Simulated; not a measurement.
**Varying the input for YC2**

The reference input for the program (plane-wave DFT with PAW):

```yaml
crystal:
  lattice:
    - [-1.8368480208, 1.8368480208, 3.0930619786]
    - [1.8368480208, -1.8368480208, 3.0930619786]
    - [1.8368480208, 1.8368480208, -3.0930619786]
  atoms:
    - { symbol: "Y", position: [0.0, 0.0, 0.0] }
    - { symbol: C, position: [0.60468846, 0.60468846, 0.0] }
    - { symbol: C, position: [0.39531154, 0.39531154, 0.0] }
basis:
  ecutwfc: 420
kpoints:
  mp_grid: { grid: [6, 6, 6] }
hamiltonian:
  xc: pbe
scf:
  occupations: { method: gaussian, width: 0.1 }
output:
  forces: true
  stress: true
  eigenvalues: true
```

Command:

```bash
dft run input.yaml --threads 1 --pin off --max-ram 1331MiB --backend cpu --events-out ev --progress --plain --runs-dir out
```

The run converges in 6 SCF iterations on 30 irreducible k-points: pressure 0.89 GPa, largest force 0.380 eV/Å, no gap.

These settings were drawn at random to show what each does; none of the numbers is a converged property of the crystal. Each trial's input is given as a difference from the reference's; energies are extrapolated to zero smearing where there is one, and pressure is positive in compression. Charged cells sit in a uniform background, and their pressures hang on that convention.

**Question.** Trial 1:

```diff
 crystal:
+  symmetry: { tolerance: 0.01 }
 basis:
-  ecutwfc: 420
+  ecutwfc: 300
 hamiltonian:
-  xc: pbe
+  xc: pbesol
+  dispersion: rvv10
 scf:
+  convergence: { dr2_threshold: "1e-2 eV" }
+  max_iter: 81
```

What does the program give?

**Answer.** The program refuses the input:

```text
Error: inconsistent input (hamiltonian.dispersion, hamiltonian.xc): `dispersion: rvv10` has no transferable b for PBE exchange — Sabatini et al. (2013) fitted b=6.3 to rPW86, and the PBE refits of Peng & Perdew (2017) are task-dependent (b=6.6 S22 / b=10.0 layered). Use `xc: {exchange: rpw86 …
```

Next try, with these keys changed back:

```diff
 hamiltonian:
-  dispersion: rvv10
```

The run converges in 6 SCF iterations on 30 irreducible k-points: pressure -2.60 GPa, largest force 0.688 eV/Å, no gap. It warns that the cutoff lies under the recommended one, 420 eV for these potentials; that the SCF threshold is loose for the forces; that the SCF threshold is loose for the stress.

**Question.** Trial 2:

```diff
 basis:
-  ecutwfc: 420
+  ecutwfc: "42 Ry"
 kpoints:
-  mp_grid: { grid: [6, 6, 6] }
+  mp_grid: { kspacing: 1.3 }
 scf:
+  n_extra_bands: 30
```

What happens?

**Answer.** The run converges in 6 SCF iterations on 4 irreducible k-points: energy 149 meV per atom below the reference, pressure -0.29 GPa, largest force 0.631 eV/Å, no gap.

**Question.** Trial 3:

```diff
 basis:
-  ecutwfc: 420
+  ecutwfc: "9 Ha"
+  xc_grid: 4
 kpoints:
+  band_path: { path: [[0, 0, 0], [0.5, 0, 0], [0.5, 0.5, 0.5]], npoints: 4 }
 hamiltonian:
-  xc: pbe
+  xc: lda
 scf:
+  lower_state_search: "off"
```

What does the program give?

**Answer.** The run converges in 6 SCF iterations on 30 irreducible k-points: pressure -4.11 GPa (unreliable at so low a cutoff), largest force 0.700 eV/Å (unreliable too), no gap. It warns that the cutoff lies under the recommended one, 420 eV for these potentials.

**Question.** Trial 4:

```diff
 basis:
-  ecutwfc: 420
+  ecutwfc: 620
+  ecutrho_ratio: 2
 kpoints:
-  mp_grid: { grid: [6, 6, 6] }
+  mp_grid: { grid: [2, 2, 2] }
 hamiltonian:
-  xc: pbe
+  xc: lda
 scf:
-  occupations: { method: gaussian, width: 0.1 }
+  occupations: { method: fermi_dirac, width: "100 K" }
+  n_extra_bands: 12
+  mixing: { beta: 0.061, ndim: 4, preconditioner: ldos }
+  convergence: { dr2_threshold: "1e-12 eV" }
+  max_iter: 81
```

What does the program give?

**Answer.** The run converges in 16 SCF iterations on 4 irreducible k-points: pressure -7.63 GPa, largest force 1.018 eV/Å, no gap. It warns that the density cutoff lies under the recommended one.

**Question.** Trial 5:

```diff
+total_charge: 1
 hamiltonian:
-  xc: pbe
+  xc: pbesol
```

What happens?

**Answer.** The run converges in 8 SCF iterations on 30 irreducible k-points: pressure 25.13 GPa (with the neutralising background of the charged cell), largest force 1.901 eV/Å, no gap.

**Question.** Trial 6 (volume scaled):

```diff
 crystal:
   lattice:
-    - [-1.8368480208, 1.8368480208, 3.0930619786]
-    - [1.8368480208, -1.8368480208, 3.0930619786]
-    - [1.8368480208, 1.8368480208, -3.0930619786]
+    - [-1.8903783028, 1.8903783028, 3.1832014339]
+    - [1.8903783028, -1.8903783028, 3.1832014339]
+    - [1.8903783028, 1.8903783028, -3.1832014339]
 hamiltonian:
-  xc: pbe
+  xc: pw92
+  dispersion: d3bj
 scf:
-  occupations: { method: gaussian, width: 0.1 }
+  occupations: { method: fermi_dirac }
+accuracy: high
```

What happens?

**Answer.** The run converges in 8 SCF iterations on 30 irreducible k-points: pressure -18.64 GPa, largest force 1.776 eV/Å, no gap. It warns that the dispersion damping is borrowed from another functional.

**Question.** Trial 7:

```diff
 hamiltonian:
+  hubbard: { sites: [{ species: "Y", l: d, u_eff: 5.0 }] }
```

What does the program give?

**Answer.** The run converges in 7 SCF iterations on 30 irreducible k-points: pressure 6.62 GPa, largest force 0.608 eV/Å, no gap. It warns that the count of filled bands differs between k-points. Under a U the state reached may not be the lowest.

**Question.** Trial 8 (atoms moved):

```diff
 crystal:
   atoms:
-    - { symbol: "Y", position: [0.0, 0.0, 0.0] }
-    - { symbol: C, position: [0.60468846, 0.60468846, 0.0] }
-    - { symbol: C, position: [0.39531154, 0.39531154, 0.0] }
+    - { symbol: "Y", position: [0.0058658533, 0.0087378409, 0.0075512143] }
+    - { symbol: C, position: [0.5979387608, 0.6014982515, -0.0152492988] }
+    - { symbol: C, position: [0.3997046508, 0.384789661, -0.013713262] }
 kpoints:
-  mp_grid: { grid: [6, 6, 6] }
+  mp_grid: { grid: [2, 2, 2] }
```

What happens?

**Answer.** The run converges in 7 SCF iterations on 8 irreducible k-points: energy 140 meV per atom below the reference, pressure 0.41 GPa, largest force 0.551 eV/Å, no gap.

**Question.** Trial 9 (one atom moved):

```diff
 crystal:
   atoms:
-    - { symbol: "Y", position: [0.0, 0.0, 0.0] }
+    - { symbol: "Y", position: [0.1361027135, 0.0, 0.1361027135], spin: 1.0 }
 basis:
-  ecutwfc: 420
+  ecutwfc: 150
 kpoints:
-  mp_grid: { grid: [6, 6, 6] }
+  mp_grid: { kspacing: 0.95 }
 hamiltonian:
+  dispersion: d3bj
 scf:
+  lower_state_search: standard
+  algorithm: direct_min
+  convergence: { dr2_threshold: "1e-11 eV" }
+  max_iter: 65
 output:
+  populations: true
+magnetization:
+  spin_polarized: true
```

What does the program give?

**Answer.** The run converges in 12 SCF iterations on 8 irreducible k-points: pressure 11.60 GPa (unreliable at so low a cutoff), largest force 3.322 eV/Å (unreliable too), no gap, cell moment 0.00 μB. It warns that the cutoff lies under the recommended one, 420 eV for these potentials; that the starting moments were lost.

**Question.** Trial 10:

```diff
 basis:
-  ecutwfc: 420
+  ecutwfc: 560
 scf:
-  occupations: { method: gaussian, width: 0.1 }
+  occupations: { method: fermi_dirac, width: 0.036 }
```

What does the program give?

**Answer.** The run converges in 6 SCF iterations on 30 irreducible k-points: energy 1.89 meV per atom below the reference, pressure 0.88 GPa, largest force 0.384 eV/Å, no gap.

Wall-clock times with 3 atoms in the input, where recorded: LDA+D3(BJ) single point, 3.3 s; PBE single point (4 runs), 2.8 to 7.8 s each; LDA single point (2 runs), 3.2 to 4 s each; PBEsol single point (2 runs), 3.2 to 6.1 s each; PBE+D3(BJ) single point, 5.1 s; PBE+U single point, 6.4 s. They ran on one thread (processor not recorded). The times give a sense of scale, and aren't a controlled comparison. The program was a development build.
